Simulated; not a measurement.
# SiC (F-43m): relaxation of cell and ions in Python

Aim: a relaxation of cell and ions, for SiC (F-43m), run from a script.

Program: the Python package of the program. Level of theory: DFT PBE, plane waves, PAW. These are calculated values, not measurements.

**Experimental background.**

“On-Demand CMOS-Compatible Fabrication of Ultrathin Self-Aligned SiC Nanowire Arrays”, 2018, pmc:6267454 quotes, for a powder of SiC: lattice constant a 4.3589 Å.

The runs below are set against these values where they give the same quantity.

### Step 1. The system

Symmetry: F-43m, No. 216, cubic system. Conventional cell: a = 4.358 Å, b = 4.358 Å, c = 4.358 Å, α = 90.00°, β = 90.00°, γ = 90.00°. Around Si (site symmetry -43m) lie 4 C at 1.89 Å. Around C (site symmetry -43m) lie 4 Si at 1.89 Å.

sic.cif, read by the script:

```cif
data_SiC
_cell_length_a 3.081571
_cell_length_b 3.081571
_cell_length_c 3.081571
_cell_angle_alpha 60.00000
_cell_angle_beta 60.00000
_cell_angle_gamma 60.00000
_symmetry_space_group_name_H-M 'P 1'
_symmetry_Int_Tables_number 1
loop_
_symmetry_equiv_pos_as_xyz
'x, y, z'
loop_
_atom_site_label
_atom_site_type_symbol
_atom_site_fract_x
_atom_site_fract_y
_atom_site_fract_z
Si1 Si    0.000000    0.000000    0.000000
C2 C    0.250000    0.250000    0.250000
```

### Step 2. The code

Input file vcrelax.py:

```python
"""Variable-cell relaxation of SiC."""

from dataclasses import dataclass

import dft as az
from ase import Atoms
from ase.data import atomic_numbers
from ase.io import read
from ase.io import write
import numpy as np
import spglib


@dataclass(frozen=True)
class Settings:
    cutoff_ev: int = 550
    kspacing: float = 0.34
    occupations: str = "Fixed"
    tolerance: float = 1e-07
    fmax: float = 0.005


opts = Settings()

def edges_and_angles(cell):
    cell = np.asarray(cell)
    a, b, c = np.linalg.norm(cell, axis=1)
    cosines = cell[1] @ cell[2] / (b * c), cell[0] @ cell[2] / (a * c), cell[0] @ cell[1] / (a * b)
    return (a, b, c, *np.degrees(np.arccos(cosines)))


def main() -> None:
    atoms = read("sic.cif")
    sic = az.Crystal.from_ase(atoms)

    # every cell quantity that the symmetry leaves free
    model = (
        sic.calculation()
        .basis(opts.cutoff_ev)
        .kpoints(spacing=opts.kspacing)
        .occupations(opts.occupations)
        .scf(tolerance=opts.tolerance)
        .relax(force_tolerance=opts.fmax, cell=True)
        .band_table()
    )
    steps = []


    def collect(event):
        if event["event"] == "relax_step":
            steps.append(event["data"])


    res = model.session().plan().execute(on_event=collect)
    data = res.report
    for s in steps:
        flag = "" if s["accepted"] else "  (rejected)"
        print("step %2d  E = %.5f eV  largest force component = %.4f eV/A%s" % (s["step"], s["lagrangian_ev"], s["allowed_force_max_ev_ang"], flag))

    first, last = steps[0], steps[-1]
    symbols = [site.symbol for site in res.lattice.sites]
    print(f"energy gained {first['lagrangian_ev'] - last['lagrangian_ev']:.4f} eV in {len(steps) - 1} steps")
    for label, vectors in (("before", first["cell_ang"]), ("after", res.lattice.cell_ang)):
        print(label, "a b c (A) {:.4f} {:.4f} {:.4f}  angles {:.2f} {:.2f} {:.2f}".format(*edges_and_angles(vectors)), f" V = {abs(np.linalg.det(vectors)):.3f} A^3")
    print("final stress xx yy zz (GPa, compression positive):", np.round(np.diag(data["stress_gpa"]), 3) + 0.0)

    change = np.array(last["positions_ang"]) @ np.linalg.inv(last["cell_ang"]) - np.array(first["positions_ang"]) @ np.linalg.inv(first["cell_ang"])
    moved = np.linalg.norm(change @ np.array(last["cell_ang"]), axis=1)
    print("displacement within the cell, strain taken out (A):", " ".join(f"{s}:{d:.3f}" for s, d in zip(symbols, moved)))

    fractions = [site.position_frac for site in res.lattice.sites]
    numbers = [atomic_numbers[s] for s in symbols]
    for tolerance in (1e-3, 1e-2, 1e-1):
        print(f"space group at {tolerance} A:", spglib.get_spacegroup((res.lattice.cell_ang, fractions, numbers), symprec=tolerance))

    relaxed = Atoms(symbols, positions=[site.position_ang for site in res.lattice.sites], cell=res.lattice.cell_ang, pbc=True)
    write("relaxed.extxyz", relaxed, format="extxyz")

    energy = data["free_energy_ev"]
    print("SiC: {:.6f} eV = {:.6f} Ry = {:.6f} Ha".format(energy, energy / 13.605693, energy / 27.211386))
    print("Fermi level {:.4f} eV, {} k-points, {} symmetry operations".format(data["fermi_energy_ev"], data["n_kpoints"], data["n_symmetry_ops"]))

    spg_cell = (res.lattice.cell_ang, [s.position_frac for s in res.lattice.sites], [atomic_numbers[s.symbol] for s in res.lattice.sites])
    # the group found depends on the tolerance
    for tolerance in (1e-5, 1e-3, 1e-1):
        print(f"symprec {tolerance:g} A: {spglib.get_spacegroup(spg_cell, symprec=tolerance)}")
    print("operations used by the run:", data["n_symmetry_ops"])

    print("band  energy (eV)  occupation (first spin channel), at k =", data["kpoints_frac"][0])
    for band, (e, occ) in enumerate(zip(data["eigenvalues_ev"][0], data["occupations"][0]), start=1):
        print(f"{band:4d} {e:12.4f} {occ:9.4f}")


if __name__ == "__main__":
    main()
```

### Step 3. The calls as engine input

The package turns the script's settings into the engine's input:

```yaml
crystal:
  lattice:
    - [3.081571, 0.0, 0.0]
    - [1.5407855000000004, 2.668718769565416, 0.0]
    - [1.5407855000000004, 0.8895729231884723, 2.516092185386033]
  atoms:
    - { symbol: Si, position: [0.0, 0.0, 0.0] }
    - { symbol: C, position: [0.25000000000000006, 0.25, 0.25] }
basis:
  ecutwfc: 550.0
kpoints:
  mp_grid:
    kspacing: 0.34
scf:
  convergence:
    dr2_threshold: 1.0e-07
  occupations:
    method: fixed
relax:
  f_tol: 0.005
  cell: {}
output:
  eigenvalues: true
```

### Step 4. Launch

Launch:

```bash
$ python vcrelax.py
```

Standard output:

```text
DeckWarning: relax.cell: scf.convergence.dr2_threshold = 1e-7 eV (the SCF's general default) is looser than the 2e-10 eV advised for a relaxation that steers and ends on the stress (1e-10 eV for each atom of the cell: 2). What an SCF threshold leaves in a [...]
step  1  E = -887.15887 eV  largest force component = 0.0000 eV/A
step  2  E = -887.16129 eV  largest force component = 0.0000 eV/A
step  3  E = -887.16199 eV  largest force component = 0.0000 eV/A
step  4  E = -887.16201 eV  largest force component = 0.0000 eV/A
energy gained 0.0031 eV in 3 steps
before a b c (A) 3.0816 3.0816 3.0816  angles 60.00 60.00 60.00  V = 20.692 A^3
after a b c (A) 3.0968 3.0968 3.0968  angles 60.00 60.00 60.00  V = 21.000 A^3
final stress xx yy zz (GPa, compression positive): [0.031 0.031 0.031]
displacement within the cell, strain taken out (A): Si:0.000 C:0.000
space group at 0.001 A: F-43m (216)
space group at 0.01 A: F-43m (216)
space group at 0.1 A: F-43m (216)
SiC: -887.162006 eV = -65.205205 Ry = -32.602603 Ha
Fermi level 9.2954 eV, 29 k-points, 24 symmetry operations
symprec 1e-05 A: F-43m (216)
symprec 0.001 A: F-43m (216)
symprec 0.1 A: F-43m (216)
operations used by the run: 24
band  energy (eV)  occupation (first spin channel), at k = [0.0, 0.0, 0.0]
   1      -5.9927    2.0000
   2       9.2954    2.0000
   3       9.2954    2.0000
   4       9.2954    2.0000
   5      15.3380    0.0000
   6      16.5024    0.0000
   7      16.5024    0.0000
   8      16.5024    0.0000
```

(Warnings from the package without file and line, shortened.)

Run time: 5.4 s. Hardware: 1 thread of Intel Xeon Platinum 8259CL at 2.50GHz (Skylake/Cascade Lake), shared host; peak memory 0.43 GiB.

It wrote relaxed.extxyz:

```xyz
2
Lattice="3.096793226246588 1.1878602374543688e-19 1.5025960478124895e-18 1.5483966131232945 2.6819016041971153 5.565973560658907e-19 1.5483966131232945 0.8939672013990387 2.5285210810704806" Properties=species:S:1:pos:R:3 pbc="T T T"
Si      -0.00000000      -0.00000000      -0.00000000
C        1.54839661       0.89396720       0.63213027
```

Lines on the test bed's own set-up are left out of the output.

### Step 5. What the engine kept of the run

The report of the run holds:

```
                                                                  item       value
                                                     SCF cycles in all          16
                                                       k-points solved          29
                                                           plane waves         609
                                                                 bands           8
                                                     valence electrons           8
                                                      free energy (eV)  -887.16201
                                                      Fermi level (eV)       9.295
lowest empty less highest filled level on the mesh, by band count (eV)       1.372
                              pressure (GPa; positive when compressed)        0.03
```

### Step 6. Path of the relaxation

Relaxation path:

```
step  energy from step 1 (eV/cell)  largest force component (eV/Å)  pressure (GPa)  volume (Å³)
   1                        0.0000                          0.0000            3.27        20.69
   2                       -0.0024                          0.0000            1.54        20.85
   3                       -0.0031                          0.0000            0.03        21.00
   4                       -0.0031                          0.0000            0.03        21.00
```

Step 1 is the start. Step 4 repeats the geometry before it on a plane-wave basis chosen anew for that cell, so its energy need not be comparable with the rows above.

Lengths and angles in the start's conventional setting:

|  | before | after | change |
| --- | --- | --- | --- |
| a (Å) | 4.358 | 4.380 | +0.5 % |
| b (Å) | 4.358 | 4.380 | +0.5 % |
| c (Å) | 4.358 | 4.380 | +0.5 % |
| volume (Å³/atom) | 10.35 | 10.50 | +1.5 % |
| shortest distance (Å) | 1.887 | 1.896 | +0.5 % |
| space group (0.01 Å) | F-43m | F-43m | same |

Forces and stress were held to the start's 24 operations: a distortion of lower symmetry was not tested.

### Step 7. Outcome

| quantity | value |
| --- | --- |
| free energy | -887.1620 eV (-443.5810 eV/atom) |
| moves of the relaxation | 2 |
| energy gained (ahead of the last change of basis) | 1.6 meV/atom |
| last largest force component | 0.0000 eV/Å |
| relaxed conventional cell | a = 4.380 Å, b = 4.380 Å, c = 4.380 Å, α = 90.00°, β = 90.00°, γ = 90.00° |
| space group at the end | F-43m |

**Reading.** Measured lattice constant a of SiC: 4.3589 Å (powder; quoted in “On-Demand CMOS-Compatible Fabrication of Ultrathin Self-Aligned SiC Nanowire Arrays”, 2018, pmc:6267454). This calculation gives 4.380 Å (+0.5 %). That is the cell relaxed with PBE, without thermal expansion or zero-point motion. The volume grew by 1.5 % over 2 moves, and the space group stayed F-43m. Notes:
- Forces vanish by symmetry, so the ions can't move, and the end may be a saddle.
- Only differences from the Fermi energy are physical; the zero of the scale is a convention.
- Energies along a relaxation are free energies. Rows at an unchanged volume are solved on a plane-wave basis chosen afresh for that cell, so the energy jumps there and such rows are no steps of the walk.
- Edges and angles that the script prints are those of the cell as typed, here a primitive one.
- No functional is typed, so the default, PBE, holds.
